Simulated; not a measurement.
A first try at a phonon calculation by finite displacements of LuN, space group Fm-3m, using the program's Python interface.

At the Python prompt:
```pycon
>>> from pathlib import Path
>>> import warnings
>>> import dft as az
>>> import numpy as np
>>> warnings.simplefilter("ignore", az.DeckWarning)
>>> system = (
...     az.Lattice.of([0.0, 2.383, 2.383], [2.383, 0.0, 2.383], [2.383, 2.383, 0.0])
...     .atom("Lu", [0.0, 0.0, 0.0])
...     .atom("N", [0.5, 0.5, 0.5])
... )
>>> path = [
...     ("K", (0.375, 0.375, 0.75)),
...     ("G", (0.0, 0.0, 0.0)),
...     ("L", (0.5, 0.5, 0.5)),
...     ("W", (0.5, 0.25, 0.75)),
...     ("X", (0.5, 0.0, 0.5)),
... ]
>>> # the k mesh has to be a multiple of the supercell
>>> calculation = (
...     system.calculation()
...     .functional("lda")
...     .basis(420, density_ratio=6)
...     .accuracy("medium")
...     .occupations(az.OccupationsMethod.FIXED)
...     .scf(tolerance=1e-09)
...     .kpoints(6, 6, 6)
...     .phonons("fd", supercell=2, amplitude=0.01, path=[q for _, q in path], intervals=4)
... )
>>> out = calculation.run(threads=1, backend="cpu", runs_dir="out")
RunWarning: iter 1: σ=0 fill of 15 bands saw a band overlap (occupied 16.2982 eV > unoccupied 16.1057 eV) — on an unconverged iterate often a transient of an unconverged empty band; one that stands at the close is told there (band_overlap_at_count); if the run fails to converge, the spectrum is likely genuinely [...]
RunWarning: the bands overlap at the fill by count (15 filled at each k-point of a channel): the highest filled level, 16.335276 eV at k-index 0, stands 0.2332 eV over the lowest empty one, 16.102121 eV at k-index 28, so that a fill of the lowest levels lies lower and no gap is reported. A metal, or a carrier in a [...]
RunWarning: on the 22×22×22 q-mesh 15 entries of the irreducible table, 2.536e-2 modes per cell, the lowest at -71.70 cm⁻¹, stand at or below zero and are read as no rigid motion or as one in doubt: the zero-point energy, F, S and C_V leave that weight out. The structure may be unstable at those wave vectors; or the [...]
>>> folder = Path(out.output_folder) / "results"
>>> ph = out.phonons
>>> print("modes at Gamma (1/cm):", np.round(ph.gamma_omega_inv_cm, 1) + 0.0)
modes at Gamma (1/cm): [  0.    0.    0.  218.2 218.2 218.2]
>>> print(f"{ph.n_members} displaced supercells, sum-rule residual {ph.asr_residual_pre_ev_ang2:.1e} eV/A^2")
2 displaced supercells, sum-rule residual 2.0e-03 eV/A^2
>>> table = np.loadtxt(folder / "phbands.tsv", comments="#")
>>> n_modes = len(ph.gamma_omega_inv_cm)
>>> omega = table[:, 1 : 1 + n_modes]
>>> print("q distance and wavenumbers (1/cm)")
q distance and wavenumbers (1/cm)
>>> for row in table[::2]:
...     print(f"{row[0]:7.3f}", " ".join(f"{v:7.1f}" for v in row[1 : 1 + n_modes]))
...
  0.000    67.9   135.7   152.2   271.8   351.2   450.6
  0.699    66.7   113.9   159.1   322.4   355.9   437.0
  1.398     0.0     0.0     0.0   218.2   218.2   218.2
  1.969    76.8    76.8   155.3   315.4   315.4   419.6
  2.540    94.6    94.6   212.5   392.6   392.6   554.6
  3.006    93.0   118.2   184.4   335.3   399.0   486.1
  3.472   115.3   135.1   135.1   269.5   404.8   404.8
  3.802    76.7    81.8   155.1   239.6   291.1   451.0
  4.131   -71.7   -71.7   159.5   213.9   213.9   455.6
>>> # a negative number stands for an imaginary frequency
>>> print(f"lowest {omega.min():.1f}, highest {omega.max():.1f} 1/cm on the path;", "unstable" if omega.min() < -10 else "no imaginary branch")
lowest -71.7, highest 554.6 1/cm on the path; unstable
```

The session ran to its end, but the result can't be trusted. Why?

The fault: fixed occupations, though the bands overlap at this level of theory. The change:

```diff
--- before
+++ after
@@
     .accuracy("medium")
-    .occupations(az.OccupationsMethod.FIXED)
+    .occupations("fermi_dirac", width=0.05)
     .scf(tolerance=1e-09)
```

At the Python prompt:
```pycon
[earlier lines as before]
>>> calculation = (
...     system.calculation()
...     .functional("lda")
...     .basis(420, density_ratio=6)
...     .accuracy("medium")
...     .occupations("fermi_dirac", width=0.05)
...     .scf(tolerance=1e-09)
...     .kpoints(6, 6, 6)
...     .phonons("fd", supercell=2, amplitude=0.01, path=[q for _, q in path], intervals=4)
... )
>>> out = calculation.run(threads=1, backend="cpu", runs_dir="out")

>>> folder = Path(out.output_folder) / "results"
>>> ph = out.phonons
>>> print("modes at Gamma (1/cm):", np.round(ph.gamma_omega_inv_cm, 1) + 0.0)
modes at Gamma (1/cm): [  0.    0.    0.  196.6 196.6 196.6]
>>> print(f"{ph.n_members} displaced supercells, sum-rule residual {ph.asr_residual_pre_ev_ang2:.1e} eV/A^2")
2 displaced supercells, sum-rule residual 1.2e-03 eV/A^2
>>> table = np.loadtxt(folder / "phbands.tsv", comments="#")
>>> n_modes = len(ph.gamma_omega_inv_cm)
>>> omega = table[:, 1 : 1 + n_modes]
>>> print("q distance and wavenumbers (1/cm)")
q distance and wavenumbers (1/cm)
>>> for row in table[::2]:
...     print(f"{row[0]:7.3f}", " ".join(f"{v:7.1f}" for v in row[1 : 1 + n_modes]))
...
  0.000    82.4   141.3   153.2   290.1   366.9   452.0
  0.699    65.4   113.7   158.9   318.0   355.2   434.5
  1.398     0.0     0.0     0.0   196.6   196.6   196.6
  1.969    74.9    74.9   154.7   308.3   308.3   414.9
  2.540    94.2    94.2   212.8   392.2   392.2   555.2
  3.006    94.7   119.8   185.9   344.2   402.1   490.5
  3.472   118.1   138.8   138.8   295.7   411.3   411.3
  3.802    96.8   100.5   155.7   265.4   308.6   451.9
  4.131    52.1    52.1   159.3   235.7   235.7   455.0
>>> # a negative number stands for an imaginary frequency
>>> print(f"lowest {omega.min():.1f}, highest {omega.max():.1f} 1/cm on the path;", "unstable" if omega.min() < -10 else "no imaginary branch")
lowest 0.0, highest 555.2 1/cm on the path; no imaginary branch
```

The settings weren't tested for convergence. The cell isn't relaxed first, so the values belong to this volume. The k-point mesh is coarse, and energy and stress weren't tested for convergence. No non-analytic term is added, so at the zone centre the longitudinal optical modes of a polar crystal aren't split off. The structure is a deposited one; some such entries were measured under pressure or heat, so a shift against it needn't be the functional's error alone. The structure is taken as given and the supercell is small; imaginary modes can come from an unrelaxed or unstable start. The script silences the warnings on its input, which a real study should read. Run time: 19 s on 1 thread of AMD EPYC 9R45 96-Core Processor (Zen 5) (shared host), peak memory 0.75 GiB.

(Lines on the test bed's own set-up are left out of the output.)
